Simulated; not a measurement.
# K (Im-3m): notebook, part 2 of 2

The steps go on from the part before.

### 3 Relaxation of cell and atoms, PBE, target pressure 10 GPa, at which the enthalpy is minimised

The input, input.yaml:

```yaml
crystal:
  lattice:
    - [-2.6975585167, 2.6975585167, 2.6975585167]
    - [2.6975585167, -2.6975585167, 2.6975585167]
    - [2.6975585167, 2.6975585167, -2.6975585167]
  atoms:
    - { symbol: K, position: [0.0, 0.0, 0.0] }
hamiltonian:
  xc: pbe
  pseudopotentials: { kind: paw }
kpoints:
  mp_grid: { grid: [7, 7, 7] }
scf:
  occupations: { method: fermi_dirac, width: 0.05 }
output:
  forces: true
  stress: true
  eigenvalues: true
relax:
  f_tol: 0.01
  max_steps: 40
  cell: { stress_tol: 0.05, p_target: 10.0 }
```

Potentials or basis: built-in PAW.

Run with:

```
$ dft run input.yaml --threads 2 --pin off --max-ram 5632MiB --backend cpu --events-out ev --progress --plain --runs-dir out
```

Output:

```text
Warning: RAYON_NUM_THREADS=2 ignored (pool sized by the plan → 2); use --threads N
Engine: dft, aarch64-unknown-linux-gnu
Pseudopotentials: kind: paw
Pseudopotential: K, paw, valence charge 9, recommended cutoff 420 eV (normal), K.paw
Functional definition: PBE
  parameter kappa = 0.804
  parameter beta = 0.06672455060314922
  exchange = pbe_x(kappa = kappa, mu = beta*pi^2/3)
  correlation = pbe_c(beta = beta)
Crystal: 1 atoms, lattice volume = 78.519 Å³
Basis set: ecut = 420 eV, 1505 PW (Γ), exchange–correlation on 64×64×64 points (8 copies of the dense FFT grid, shifted against one another)
Bands: 9, of which v1, the nominal top of the filled ones, is band 5 counted from 1 (4 counted from 0)
Symmetry: 48 space group operations
Space group: Im-3m (ITA 229), of the structure as read, at distance tolerance 4.3e-5 Å
k-points: 20 of 343
Non-local potential: K, projectors of the file, l = 0: 3, l = 1: 2, l = 2: 2
PAW form: soft (Blöchl's): semilocal exchange-correlation on the pseudo side does not see the compensation charge
PAW one-centre angular grid: K, 110 points (default); XC on 64 Gauss nodes
Initial density: superposition of atomic densities (neutral atoms: chi_scale 0, normalization atom), corrected by the library's trained network
Initial wavefunctions: pseudopotential atomic-orbital guess
Functional: x = pbe(κ = 0.804, μ = 0.2195149727645171), c = pbe(β = 0.06672455060314922)
SCF iter   1: F=—  HF=-1537.785756 eV  |F-HF|=—  |Δ(HF+E_count)|=         —  Δρ=3.43e-4  dr2=4.79e-5  ethr=1.77e-3  ⟨swp⟩=5.5  Hψ=1355  notcnv=0
preconditioner: auto → none  [insulator: Δε(μ)=0.195 eV  Ē_g=3.932 eV  σ=0.050 eV  W_gap=0.72  n_scr=12 (ndim 8)  ℏωp=4.2 eV  f_vac=0.000  D(μ)=0.86/eV (n_scr^D=0)  ε∞_Penn≈2.1]
SCF iter   2: F=—  HF=-1537.785680 eV  |F-HF|=—  |Δ(HF+E_count)|=   7.58e-5  Δρ=2.21e-4  dr2=3.39e-5  ethr=5.33e-7  ⟨swp⟩=2.2  Hψ=437  notcnv=0
SCF iter   3: F=—  HF=-1537.785768 eV  |F-HF|=—  |Δ(HF+E_count)|=   8.79e-5  Δρ=1.02e-4  dr2=5.46e-6  ethr=3.77e-7  ⟨swp⟩=2.0  Hψ=272  notcnv=0
SCF iter   4: F=—  HF=-1537.785775 eV  |F-HF|=—  |Δ(HF+E_count)|=   6.32e-6  Δρ=6.48e-5  dr2=2.97e-6  ethr=6.07e-8  ⟨swp⟩=1.6  Hψ=191  notcnv=0
iter 5 did not close the SCF: its close was put off for the readings that it lacked (scf_convergence_deferred on its scf_iter line)
SCF iter   5: F=-1537.785773 eV  HF=-1537.785773 eV  |F-HF|=2.03e-10  |Δ(HF+E_count)|=   1.43e-6  Δρ=1.17e-6  dr2=9.09e-10  ethr=3.30e-8  ⟨swp⟩=2.0  Hψ=259  notcnv=0
SCF iter   6: F=-1537.785773 eV  HF=-1537.785773 eV  |F-HF|=1.84e-10  |Δ(HF+E_count)|=  7.77e-10  Δρ=5.72e-7  dr2=2.30e-10  ethr=1.01e-11  ⟨swp⟩=1.1  Hψ=528  notcnv=0
SCF 1 converged in 6 iterations: F = -1537.785773 eV  dr2 = 2.30e-10
relax step   1: F+E_penalty+E_count = -1537.78577320 eV  Δ(F+E_penalty+E_count) = +0.000e0 eV  max|allowed force component| = 0.000e0 eV/Å  Δτ_max = 0.0000 Å  P = -0.203 GPa  Ω = 78.519 Å³  (6 SCF iters, dr2 threshold 1.00e-7 eV, accepted)
Crystal: 1 atoms, lattice volume = 67.586 Å³
Basis set: ecut = 420 eV, 1289 PW (Γ), exchange–correlation on 64×64×64 points (8 copies of the dense FFT grid, shifted against one another)
Initial density: handed on by an earlier stage of this run
Initial wavefunctions: those handed on with the density
iter 1 solved again at ethr=3.44e-6 eV; its pass at ethr=3.10e-3 eV (dr2=3.10e-4 eV) is discarded
[... 60 lines left out ...]
relax step   7: F+E_penalty+E_count = -1537.12953571 eV  Δ(F+E_penalty+E_count) = -9.214e-2 eV  max|allowed force component| = 0.000e0 eV/Å  Δτ_max = 0.0000 Å  P = +9.888 GPa  Ω = 35.735 Å³  energy of the carried Pulay correction = +9.306e-5 eV  (4 SCF iters, dr2 threshold 1.00e-7 eV, accepted)
Crystal: 1 atoms, lattice volume = 35.611 Å³
iter 1 solved again at ethr=1.76e-8 eV; its pass at ethr=3.10e-3 eV (dr2=1.59e-6 eV) is discarded
SCF iter   1: F=—  HF=-1537.121828 eV  |F-HF|=—  |Δ(HF+E_count)|=         —  Δρ=4.25e-5  dr2=1.10e-6  ethr=1.76e-8  ⟨swp⟩=2.1  Hψ=1499  notcnv=0
preconditioner: auto → Kerker (q_TF=auto, 2.169 Å⁻¹)  [metal: Δε(μ)=0.113 eV  Ē_g=17.466 eV  σ=0.050 eV  W_gap=0.48  n_scr=12 (ndim 8)  ℏωp=16.5 eV  f_vac=0.000  D(μ)=1.02/eV (n_scr^D=12)]
SCF iter   2: F=—  HF=-1537.121828 eV  |F-HF|=—  |Δ(HF+E_count)|=   3.22e-7  Δρ=2.69e-5  dr2=4.22e-7  ethr=1.22e-8  ⟨swp⟩=1.0  Hψ=180  notcnv=0
SCF iter   3: F=-1537.121828 eV  HF=-1537.121828 eV  |F-HF|=3.29e-9  |Δ(HF+E_count)|=   8.98e-8  Δρ=6.19e-6  dr2=1.77e-8  ethr=3.46e-10  ⟨swp⟩=2.1  Hψ=625  notcnv=0
SCF 8 converged in 3 iterations: F = -1537.121828 eV  dr2 = 1.77e-8
relax step   8: F+E_penalty+E_count = -1537.12182763 eV  Δ(F+E_penalty+E_count) = +7.708e-3 eV  max|allowed force component| = 0.000e0 eV/Å  Δτ_max = 0.0000 Å  P = +9.997 GPa  Ω = 35.611 Å³  energy of the carried Pulay correction = +9.342e-5 eV  (3 SCF iters, dr2 threshold 3.12e-8 eV, accepted)
Basis set: ecut = 420 eV, 675 PW (Γ), exchange–correlation on 48×48×48 points (8 copies of the dense FFT grid, shifted against one another)
Initial wavefunctions: pseudopotential atomic-orbital guess (no wavefunctions were taken with the density)
iter 1 solved again at ethr=1.49e-8 eV; its pass at ethr=3.10e-3 eV (dr2=1.34e-6 eV) is discarded
SCF iter   1: F=—  HF=-1537.121611 eV  |F-HF|=—  |Δ(HF+E_count)|=         —  Δρ=1.09e-4  dr2=4.23e-7  ethr=1.49e-8  ⟨swp⟩=3.1  Hψ=1958  notcnv=0
preconditioner: auto → Kerker (q_TF=auto, 2.169 Å⁻¹)  [metal: Δε(μ)=0.113 eV  Ē_g=17.467 eV  σ=0.050 eV  W_gap=0.48  n_scr=12 (ndim 8)  ℏωp=16.5 eV  f_vac=0.000  D(μ)=1.02/eV (n_scr^D=12)]
SCF iter   2: F=—  HF=-1537.121613 eV  |F-HF|=—  |Δ(HF+E_count)|=   1.88e-6  Δρ=5.66e-5  dr2=1.17e-7  ethr=4.70e-9  ⟨swp⟩=2.5  Hψ=253  notcnv=0
SCF iter   3: F=—  HF=-1537.121614 eV  |F-HF|=—  |Δ(HF+E_count)|=   7.81e-7  Δρ=2.65e-6  dr2=2.06e-9  ethr=1.30e-9  ⟨swp⟩=2.0  Hψ=252  notcnv=0
SCF iter   4: F=—  HF=-1537.121614 eV  |F-HF|=—  |Δ(HF+E_count)|=  3.28e-10  Δρ=6.43e-7  dr2=1.60e-10  ethr=2.29e-11  ⟨swp⟩=2.5  Hψ=264  notcnv=0
SCF iter   5: F=-1537.121614 eV  HF=-1537.121614 eV  |F-HF|=2.73e-12  |Δ(HF+E_count)|=  5.66e-11  Δρ=1.07e-7  dr2=2.79e-12  ethr=1.00e-12  ⟨swp⟩=3.0  Hψ=695  notcnv=0
SCF 9 converged in 5 iterations: F = -1537.121614 eV  dr2 = 2.79e-12
relax step   9: F+E_penalty+E_count = -1537.12161394 eV  Δ(F+E_penalty+E_count) = +2.137e-4 eV  max|allowed force component| = 0.000e0 eV/Å  Δτ_max = 0.0000 Å  P = +9.999 GPa  Ω = 35.611 Å³  stress off target by 1.13e-3 GPa  SCF on the basis re-selected at this cell (its energy is not comparable with the rows above)  (5 SCF iters)
basis re-selected at this cell: Δ(F+E_penalty+E_count) = +2.137e-4 eV, ΔP = +0.001 GPa vs the last step (what re-selecting the basis moved, of the pressure what is left beyond the Pulay correction that the steps carried, after the strain that the cell walked since its last selection, with what the two solves' SCF thresholds leave and, on support functions, any second-order correction that the steps lacked; it is no measure of the basis error at this ecutwfc). The dense FFT grid was sized anew with the basis: this SCF ran on 24×24×24 points, the steps before it on 32×32×32, so part of this shift can come from that change (see relax.cell in the input reference). This SCF's stress stands 1.13e-3 GPa from its target on what of the cell is left free (relax.cell.stress_tol is 5.00e-2 GPa) and its largest allowed force component is 0.00e0 eV/Å (relax.f_tol is 1.00e-2 eV/Å): within both
SCF converged after 5 iterations
Free energy (F): -1537.121614 eV
Harris-Foulkes:  -1537.121614 eV  (|F-HF|=2.73e-12)
Internal energy: -1537.113857 eV  (E = F + TS)
E sigma→0 (E₀):  -1537.117735 eV
Entropy (-TS):   -0.007757 eV (-7.757 meV/atom)
Fermi energy:    6.228227 eV
--- Per-component energies (eV) ---
  E_band       = -103.633593
  E_kinetic    = 255.099857
  E_local      = -575.125730  (includes V_loc(G=0)·N_el)
  E_nonlocal   = 13.835845
  E_hartree    = 198.411024
  E_xc         = -135.104928
  E_vxc        = -164.870484  (∫ρ·V_xc dr)
  E_paw        = -782.220066  (= ΣΔE_a)
  E_vpaw       = -29.395140  (= ΣTr[D̂ρ^β])
  E_aug_tail   = -0.000003  (compensation charges beyond the density's cutoff)
  E_ewald      = -512.009856
  E_smearing   = -0.007757  (= −TS)
  E_closure    = 0.000000  (closes the sum)
  Σ components = -1537.121614   (vs F -1537.121614, Δ=0.00e0)
--- Forces (eV/Å), atoms counted from 1 ---
  atom   1  K     -0.00000000    -0.00000000    -0.00000000
  max |Σ_I F_I| component: 3.39e-32 eV/Å
--- Stress (GPa, compression-positive) ---
        9.998868      -0.000000      -0.000000
        0.000000       9.998868       0.000000
        0.000000       0.000000       9.998868
  P = ⅓ Tr σ = 9.9989 GPa (99.989 kbar)
--- Band table (eV; the first three rows and the last of 20) ---
  k-point 0: bands = ["-26.0217", "-9.2108", "-9.2108", "-9.2108", "2.9250", "10.8380", "10.8380", "10.8380", "12.3503"]
  k-point 1: bands = ["-26.0041", "-9.3455", "-9.2480", "-9.2126", "3.4075", "10.3415", "10.4016", "11.2843", "11.9730"]
  k-point 2: bands = ["-25.9642", "-9.6306", "-9.3301", "-9.2168", "4.6370", "8.9749", "9.6538", "12.2330", "12.4670"]
  k-point 19: bands = ["-25.8696", "-9.6473", "-9.6184", "-9.6184", "6.9047", "7.0376", "11.8482", "11.8482", "12.0661"]
--- Relaxed structure (8 steps of the walk, 8 accepted, 1 SCFs on fresh bases) ---
  F+E_penalty+E_count = -1537.12161394 eV   max|allowed force component| = 0.000e0 eV/Å   (the final SCF, on the basis selected at the relaxed cell)
  cell:  # Å, volume = 35.6111 Å³
    - [-2.072566252120656, 2.0725662521206565, 2.0725662521206565]
    - [2.072566252120656, -2.0725662521206565, 2.0725662521206565]
    - [2.072566252120656, 2.0725662521206565, -2.0725662521206565]
  atoms:
    - { symbol: K, position: [0.0, 0.0, 0.0] }
```

It took 4.9 s on 2 threads of Arm Neoverse V1, shared host; peak memory 0.29 GiB.

Results:

* Free energy: -1537.1216 eV
* Relaxed volume: 35.61 Å³/atom
* Relaxed cell: a = 3.590 Å, b = 3.590 Å, c = 3.590 Å, α = 109.47°, β = 109.47°, γ = 109.47°
* Space group after relaxing (to 0.05 Å): Im-3m (No. 229)
* Energy change on relaxing (the enthalpy is what falls): +664.2 meV/atom
* Ionic steps: 9
* Pressure after relaxing: 10.0 GPa
* Band gap on the k mesh: none (metal or under the smearing width)

Step by step:
```
step  energy change (eV)  largest force (eV/Å)  volume (Å³)
   1              0.0000                0.0000        78.52
   2              0.0031                0.0000        67.59
   3              0.0532                0.0000        57.72
   4              0.1733                0.0000        48.86
   5              0.3975                0.0000        40.96
   6              0.7484                0.0000        34.33
   7              0.6562                0.0000        35.74
   8              0.6639                0.0000        35.61
   9              0.6642                0.0000        35.61
```

Final structure:
```
K
1.0
    -2.07257    2.07257    2.07257
     2.07257   -2.07257    2.07257
     2.07257    2.07257   -2.07257
K
1
Cartesian
  0.0000 0.0000 0.0000
```

Caveat: the volume moved by over 15 %; the plane-wave basis is chosen anew once the cell has moved, so the energies of steps on either side of that aren't comparable.

### 4 Relaxation of cell and atoms, PBE, target pressure 20 GPa, at which the enthalpy is minimised

Edit input.yaml of step 3 so:

```diff
@@ -18,2 +18,6 @@
   eigenvalues: true
+  write_density: true
+  write_potential: true
+  elf: true
+  volumetric_format: npy
 relax:
@@ -21,2 +25,2 @@
   max_steps: 40
-  cell: { stress_tol: 0.05, p_target: 10.0 }
+  cell: { stress_tol: 0.05, p_target: 20.0 }
```

Run with:

```
$ dft run input.yaml --threads 2 --pin off --max-ram 5632MiB --backend cpu --events-out ev --progress --plain --runs-dir out
```

It took 5.2 s on 2 threads of Arm Neoverse V1, shared host; peak memory 0.3 GiB.

Results (log left out):

| Property | Result |
| --- | --- |
| Free energy | -1536.4138 eV |
| Relaxed volume | 27.76 Å³/atom |
| Relaxed cell | a = 3.304 Å, b = 3.304 Å, c = 3.304 Å, α = 109.47°, β = 109.47°, γ = 109.47° |
| Space group after relaxing (to 0.05 Å) | Im-3m (No. 229) |
| Energy change on relaxing (the enthalpy is what falls) | +1372.0 meV/atom |
| Ionic steps | 9 |
| Pressure after relaxing | 20.0 GPa |
| Band gap on the k mesh | none (metal or under the smearing width) |

The path:
```tsv
step	energy change (eV)	largest force (eV/Å)	volume (Å³)
1	0.0000	0.0000	78.52
2	0.0031	0.0000	67.59
3	0.0532	0.0000	57.72
4	0.1733	0.0000	48.86
5	0.3975	0.0000	40.96
6	0.7749	0.0000	33.96
7	1.3654	0.0000	27.81
8	1.3717	0.0000	27.76
9	1.3720	0.0000	27.76
```

Final structure:
```
K
1.0
    -1.90738    1.90738    1.90738
     1.90738   -1.90738    1.90738
     1.90738    1.90738   -1.90738
K
1
Direct
  0.00000 0.00000 0.00000
```

Levels at points of the mesh, in eV from the Fermi level:
| k point | band 2 | band 3 | band 4 | band 5 | band 6 | band 7 | band 8 | band 9 |
| --- | --- | --- | --- | --- | --- | --- | --- | --- |
| (0.00, 0.00, 0.00) | -15.49 | -15.49 | -15.49 | -3.53 | 4.54 | 4.54 | 4.54 | 6.38 |

Caveat: the volume moved by over 15 %; the plane-wave basis is chosen anew once the cell has moved, so the energies of steps on either side of that aren't comparable.

### 5 Summary

| cell | target pressure (GPa) | gap on the mesh (eV) | pressure (GPa) |
| --- | --- | --- | --- |
| relaxed to 5 GPa | 5 | none | 5.0 |
| relaxed to 10 GPa | 10 | none | 10.0 |
| relaxed to 20 GPa | 20 | none | 20.0 |

Alike in all rows: task relaxation of cell and atoms; level PBE; potentials or basis built-in PAW; no spin polarisation; k mesh 7 × 7 × 7; cutoff (eV) 420; smearing fermi-dirac 0.05 eV.

Caveats: the volume moved by over 15 %; the plane-wave basis is chosen anew once the cell has moved, so the energies of steps on either side of that aren't comparable.

Absolute energies hang on the potentials; compare differences alone.
